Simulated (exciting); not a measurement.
# In2Au (Fm-3m) in exciting: single point with PBE

Aim: the single point of In2Au with PBE.

Program: exciting sodium. These are calculated values, not measurements. Logs are shortened: lines on timing, memory, paths and dates and some standing lists are left out, and cuts for length are marked.

**1. The crystal as given**

Symmetry: Fm-3m, No. 225, cubic system. Conventional cell: a = 6.502 Å, b = 6.502 Å, c = 6.502 Å, α = 90.00°, β = 90.00°, γ = 90.00°. Au (site symmetry m-3m) has 8 In at 2.82 Å as nearest neighbours. Around In (site symmetry -43m) lie 4 Au at 2.82 Å.

**2. Single point, PBE**

Input file input.xml:

```xml
<input>
  <title>In2Au</title>
  <structure speciespath="./" tshift="false">
    <crystal scale="1">
      <basevect>0.000000000000 6.143499631158 6.143499631158</basevect>
      <basevect>6.143499631158 0.000000000000 6.143499631158</basevect>
      <basevect>6.143499631158 6.143499631158 0.000000000000</basevect>
    </crystal>
    <species speciesfile="Au.xml" rmt="2.3">
      <atom coord="0.000000000000 0.000000000000 0.000000000000"/>
    </species>
    <species speciesfile="In.xml" rmt="2.3">
      <atom coord="0.750000000000 0.750000000000 0.750000000000"/>
      <atom coord="0.250000000000 0.250000000000 0.250000000000"/>
    </species>
  </structure>
  <groundstate do="fromscratch" ngridk="7 7 7" rgkmax="9" gmaxvr="14" lmaxapw="10" lmaxmat="10" lmaxvr="8" xctype="GGA_PBE" stype="Gaussian" swidth="0.00040424" nempty="16" ValenceRelativity="iora*" epsengy="1e-05" epspot="1e-05" maxscl="60" tforce="true" outputlevel="low"/>
  <properties>
    <chargedensityplot>
      <plot3d>
        <box grid="23 23 23">
          <origin coord="0 0 0"/>
          <point coord="1 0 0"/>
          <point coord="0 1 0"/>
          <point coord="0 0 1"/>
        </box>
      </plot3d>
    </chargedensityplot>
    <elfplot>
      <plot3d>
        <box grid="23 23 23">
          <origin coord="0 0 0"/>
          <point coord="1 0 0"/>
          <point coord="0 1 0"/>
          <point coord="0 0 1"/>
        </box>
      </plot3d>
    </elfplot>
    <exccplot>
      <plot3d>
        <box grid="23 23 23">
          <origin coord="0 0 0"/>
          <point coord="1 0 0"/>
          <point coord="0 1 0"/>
          <point coord="0 0 1"/>
        </box>
      </plot3d>
    </exccplot>
  </properties>
</input>
```

Potentials or basis: all-electron LAPW+lo, shipped species files, valence relativity iora*.

Launch:

```console
> OMP_NUM_THREADS=1 exciting_smp
```

INFO.OUT:

```text
================================================================================
EXCITING SODIUM started
[... 10 lines left out ...]

 Lattice vectors (cartesian) :
      0.0000000000      6.1434996312      6.1434996312
      6.1434996312      0.0000000000      6.1434996312
      6.1434996312      6.1434996312      0.0000000000

 Reciprocal lattice vectors (cartesian) :
     -0.5113685753      0.5113685753      0.5113685753
      0.5113685753     -0.5113685753      0.5113685753
      0.5113685753      0.5113685753     -0.5113685753

 Unit cell volume                           :     463.7431474494
 Brillouin zone volume                      :       0.5348870702

 Species :    1 (Au)
     parameters loaded from                 :    Au.xml
     name                                   :    gold

     atomic positions (lattice) :
       1 :   0.00000000  0.00000000  0.00000000

 Species :    2 (In)
     parameters loaded from                 :    In.xml
     name                                   :    indium

     atomic positions (lattice) :
       1 :   0.75000000  0.75000000  0.75000000
       2 :   0.25000000  0.25000000  0.25000000

 Total number of atoms per unit cell        :       3

 Spin treatment                             :    spin-unpolarised

 Number of Bravais lattice symmetries       :      48
 Number of crystal symmetries               :      48

 k-point grid                               :       7    7    7
 Total number of k-points                   :      20
 k-point set is reduced with crystal symmetries

 R^MT_min * |G+k|_max (rgkmax)              :       9.00000000

 G-vector grid sizes                        :      40    40    40
 Total number of G-vectors                  :   21595

 Total nuclear charge                       :    -177.00000000
 Total electronic charge                    :     177.00000000

 Number of empty states                     :      16
 Total number of valence states             :      51

 Exchange-correlation type                  :      20
     Perdew-Burke-Ernzerhof, Phys. Rev. Lett. 77, 3865 (1996)
     Generalised gradient approximation (GGA)

 Smearing scheme                            :    Gaussian
 Smearing width                             :       0.00040424

++++++++++++++++++++++++++++++++++++++++++++++++++++++++++++++++++++++++++++++++
+ Ending initialization                                                        +
++++++++++++++++++++++++++++++++++++++++++++++++++++++++++++++++++++++++++++++++

********************************************************************************
* Groundstate module started                                                   *
********************************************************************************
 Output level for this task is set to low

++++++++++++++++++++++++++++++++++++++++++++++++++++++++++++++++++++++++++++++++
[... 5 lines left out ...]
+ SCF iteration number :    1                                                  +
++++++++++++++++++++++++++++++++++++++++++++++++++++++++++++++++++++++++++++++++
 Total energy                               :    -30785.12591244
 _______________________________________________________________
 Fermi energy                               :         0.30982024
 DOS at Fermi energy (states/Ha/cell)       :       169.55846022
 Electron charge: Core leakage              :         0.00295556
[... 234 lines left out ...]
 RMS change in effective potential (target) :  0.232930E-08  ( 0.100000E-04)
 Absolute change in total energy   (target) :  0.153856E-05  ( 0.100000E-04)
 Charge distance                   (target) :  0.324489E-09  ( 0.100000E-04)
 Abs. change in max-nonIBS-force   (target) :   0.00000      ( 0.500000E-04)

++++++++++++++++++++++++++++++++++++++++++++++++++++++++++++++++++++++++++++++++
| Convergency criteria checked for the last 2 iterations                       +
| Convergence targets achieved. Performing final SCF iteration                 +
++++++++++++++++++++++++++++++++++++++++++++++++++++++++++++++++++++++++++++++++
 Total energy                               :    -30814.45931676
 _______________________________________________________________
 Fermi energy                               :         0.28815899
 DOS at Fermi energy (states/Ha/cell)       :       171.81373451
 Electron charge: Core leakage              :         0.00281890

++++++++++++++++++++++++++++++++++++++++++++++++++++++++++++++++++++++++++++++++
+ Self-consistent loop stopped                                                 +
++++++++++++++++++++++++++++++++++++++++++++++++++++++++++++++++++++++++++++++++
 STATE.OUT is written

--------------------------------------------------------------------------------
- Writing atomic positions and forces                                          -
--------------------------------------------------------------------------------

 Atomic positions (lattice) :
 atom     1  Au  :     0.00000000    0.00000000    0.00000000
 atom     2  In  :     0.75000000    0.75000000    0.75000000
 atom     3  In  :     0.25000000    0.25000000    0.25000000

 Total atomic forces including IBS (cartesian) :
 atom     1  Au  :    -0.00000000   -0.00000000    0.00000000
 atom     2  In  :    -0.00000000    0.00000000    0.00000000
 atom     3  In  :     0.00000000    0.00000000   -0.00000000

 Atomic force components including IBS (cartesian) :
 atom     1  Au  :     0.00000000   -0.00000000    0.00000000   HF force
                 :     0.00000000   -0.00000000   -0.00000000   core correction
                 :    -0.00000000    0.00000000   -0.00000000   IBS correction
 atom     2  In  :    -0.00000000    0.00000000   -0.00000000   HF force
                 :     0.00000000   -0.00000000    0.00000000   core correction
                 :     0.00000000    0.00000000   -0.00000000   IBS correction
 atom     3  In  :    -0.00000000   -0.00000000    0.00000000   HF force
                 :    -0.00000000    0.00000000   -0.00000000   core correction
                 :    -0.00000000   -0.00000000    0.00000000   IBS correction

********************************************************************************
* Groundstate module stopped                                                   *
********************************************************************************

--------------------------------------------------------------------------------
- CAUTION! Warnings have been written in file WARNING.OUT !                    -
--------------------------------------------------------------------------------
================================================================================
| EXCITING SODIUM stopped                                                      =
================================================================================
```

stdout:

```text
Info(rhoplot):
 3D density plot written to RHO3D.xml

Info(potplot):
 3D Coulomb potential plot written to VCL3D.xml
 3D exchange-correlation potential plot written to VXC3D.xml

Info(elfplot): 3D ELF plot written to ELF3D.xml
```

WARNINGS.OUT:

```text
Inversion symmetry is present. Consider using input%groundstate%solver%type = "inversionsymmetry"
```

Run time: 4.5 min. Hardware: 1 thread of Arm Neoverse V1, shared host; peak memory 0.18 GiB.

What came out:

| Quantity | Value |
| --- | --- |
| Free energy | -838504.1548 eV |
| Band gap on the k mesh | none (metal or under the smearing width) |

Caveat: the basis of Au and Ba changes in steps between geometries, so energy differences can be off by several meV.
